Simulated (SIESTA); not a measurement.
The system is NiPt.

```xyz
2
Lattice="2.7099 0.0000 0.0000 0.0000 2.7099 0.0000 0.0000 0.0000 3.5783" Properties=species:S:1:pos:R:3 pbc="T T T"
Pt    0.0000    0.0000    0.0000
Ni    1.3550    1.3550    1.7892
```

The cell comes from a database or a generator and needn't be the stable form of this composition.

```yaml
Program: SIESTA 5.4.2
Task: single point
Functional: PBEsol
Potentials_or_basis: PseudoDojo 0.4 standard (PBEsol files)
Basis: DZP (energy shift 0.003 Ry; two zetas on semicore shells)
Grid_cutoff: 800 Ry
Energy_shift: 0.003 Ry
k_mesh: 10 × 10 × 8
Occupations: fermi-dirac, width 0.05 eV
Spin: collinear spin, ferromagnetic start
Starting_moments: "[0.0, 1.0] μB"
```

On this cell: pressure -4.6 GPa; largest force under 0.003 eV/Å; net moment 1.14 μB per cell; site moments Pt +0.34; Ni +0.80 μB; band gap on the k mesh none (metal or under the smearing width).

The same run follows on a disturbed copy (atoms moved at random, drawn with an rms of 0.05 Å):

```
Pt Ni
1.0
     2.70994    0.00000    0.00000
     0.00000    2.70994    0.00000
     0.00000    0.00000    3.57832
Pt Ni
1 1
Direct
  0.99426 0.01155 0.00993
  0.49430 0.49069 0.50927
```

What does the disturbed cell give?

The energy (extrapolated to zero smearing) moves by +4.9 meV/atom; pressure -3.9 GPa; largest force 0.334 eV/Å; net moment 1.14 μB per cell; site moments Pt +0.34; Ni +0.80 μB; band gap on the k mesh none (metal or under the smearing width).

Forces on the atoms (eV/Å):
```
Pt  -0.002 -0.333 -0.024
Ni   0.000  0.332  0.023
```

Stress tensor (GPa, compression positive):
```
-4.44  0.00  0.00
 0.00 -4.70  0.04
 0.00  0.04 -2.69
```

Caveats: short orbitals over semicore shells can move pressures by several GPa; the basis of atomic orbitals isn't converged, which shifts pressures, moduli and gaps.

Cost: of two timed runs behind this (PBEsol single point; inputs of 2 atoms), the shorter took 2.2 min of wall time and the longer 2.5 min, on one thread of AMD EPYC 7R43 (Zen 3). Launch command: `siesta NiPt.fdf > NiPt.out 2>&1`. The hosts were shared with other jobs, which can slow a run.
